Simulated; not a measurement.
# GaAsO4: a single-point run

The task is a single point on GaAsO4 that gives the gradients at the nuclei.

Computed with an electronic-structure code (DFT, PBE, plane-wave PAW, default files, scalar-relativistic, unless a step's input says otherwise).

### Step 1. The system as given

The structure is trigonal, space group P3_121 (No. 152). The conventional cell has a = 5.040 Å, b = 5.040 Å, c = 11.408 Å, α = 90.00°, β = 90.00°, γ = 120.00°. Around Ga (site symmetry 2) lie 4 O at 1.82 to 1.83 Å. Around As (site symmetry 2) lie 4 O at 1.67 Å. O (site symmetry 1) is surrounded by 1 As at 1.67 Å and 1 Ga at 1.82 Å. O (site symmetry 1) is surrounded by 1 As at 1.67 Å and 1 Ga at 1.83 Å.

Structure file:

```cif
data_structure
_symmetry_space_group_name_H-M 'P3_121'
_symmetry_Int_Tables_number 152
_cell_length_a 5.0400
_cell_length_b 5.0400
_cell_length_c 11.4080
_cell_angle_alpha 90.000
_cell_angle_beta 90.000
_cell_angle_gamma 120.000
_cell_volume 250.96
loop_
_atom_site_label
_atom_site_type_symbol
_atom_site_symmetry_multiplicity
_atom_site_Wyckoff_symbol
_atom_site_fract_x
_atom_site_fract_y
_atom_site_fract_z
_atom_site_occupancy
Ga1 Ga 3 a 0.45420 0.00000 0.33333 1
As1 As 3 b 0.45390 0.00000 0.83333 1
O1 O 6 c 0.40100 0.31200 0.38510 1
O2 O 6 c 0.40200 0.28900 0.87360 1
```

### Step 2. The calculation

The input, input.yaml:

```yaml
crystal:
  lattice:
    - [5.04, 0.0, 0.0]
    - [-2.52, 4.3647680351, 0.0]
    - [0.0, 0.0, 11.408]
  atoms:
    - { symbol: Ga, position: [0.4542, 0.0, 0.3333333333] }
    - { symbol: Ga, position: [0.0, 0.4542, 0.6666666667] }
    - { symbol: Ga, position: [0.5458, 0.5458, 0.0] }
    - { symbol: As, position: [0.4539, 0.0, 0.8333333333] }
    - { symbol: As, position: [0.0, 0.4539, 0.1666666667] }
    - { symbol: As, position: [0.5461, 0.5461, 0.5] }
    - { symbol: O, position: [0.401, 0.312, 0.3851] }
    - { symbol: O, position: [0.688, 0.089, 0.7184333333] }
    - { symbol: O, position: [0.911, 0.599, 0.0517666667] }
    - { symbol: O, position: [0.312, 0.401, 0.6149] }
    - { symbol: O, position: [0.089, 0.688, 0.2815666667] }
    - { symbol: O, position: [0.599, 0.911, 0.9482333333] }
    - { symbol: O, position: [0.402, 0.289, 0.8736] }
    - { symbol: O, position: [0.711, 0.113, 0.2069333333] }
    - { symbol: O, position: [0.887, 0.598, 0.5402666667] }
    - { symbol: O, position: [0.289, 0.402, 0.1264] }
    - { symbol: O, position: [0.113, 0.711, 0.7930666667] }
    - { symbol: O, position: [0.598, 0.887, 0.4597333333] }
kpoints:
  mp_grid: { grid: [1, 1, 1] }
scf:
  occupations: { method: fermi_dirac, width: 0.02 }
  max_iter: 100
hamiltonian:
  xc: pbe
  pseudopotentials: { kind: paw }
output:
  forces: true
  stress: true
  populations: true
  efg:
    quadrupole_moments_barn: { Ga: 0.107, As: 0.311, O: -0.02558 }
    contact_densities: true
```

Command:

```
dft run input.yaml --threads 1 --pin off --max-ram 2560MiB --backend cpu --events-out ev --progress --plain --runs-dir out
```

**Question.** How will this run end, and is anything wrong with its input?

The program finished normally. Convergence says nothing about whether the input makes sense.

In the input, kpoints.mp_grid.grid is [1, 1, 1]. Band dispersion is ignored when only one k-point is used.

The test: set kpoints.mp_grid.grid to [5, 5, 2].

Cost: of two timed runs behind this (inputs of 18 atoms), the shorter needed 4.7 s of wall time and the longer 19 s, on one thread of Intel Xeon 6975P-C (Granite Rapids). The hosts were shared, and the program was a development build.
